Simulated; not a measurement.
Migration of Li in Si

These are results of DFT PBE, scalar-relativistic, plane waves, PAW, not measurements. Run with 420 eV cutoff, 2×2×2 k-mesh, shifted by half a step, Gaussian smearing of 0.02 eV, no spin polarisation.

Host crystal, relaxed:

```
Si
1.0
     0.00000    2.73505    2.73505
     2.73505    0.00000    2.73505
     2.73505    2.73505    0.00000
Si
2
Direct
  0.25000 0.25000 0.25000
  0.00000 0.00000 0.00000
```

In a supercell of 32 host sites, interstitial Li hops to an equivalent place, moving 2.37 Å between the relaxed ends. Climbing-image nudged elastic band at fixed cell with images 0 (start) to 6 (end), the path measured over all atoms, converged to 0.05 eV/Å; the order of the saddle wasn't checked, and the small cell leaves errors of about a tenth of an eV.

Supercell rows in host cell vectors: -3 1 1; 1 1 -3; 1 -3 1. Li was set at (0.125, 0.625, 0.625) of the host cell.

At the relaxed start Li has 4 Si at 2.45 Å, 6 Si at 2.75 Å.

(1) How high is the barrier, and where does the atom pass?

Results:

(1) 0.58 eV at image 3, where Li has 6 Si at 2.36 Å.

Cost: 1 run of about 4.2 core-minutes, on Intel Xeon 6975P-C (Granite Rapids) (shared hosts).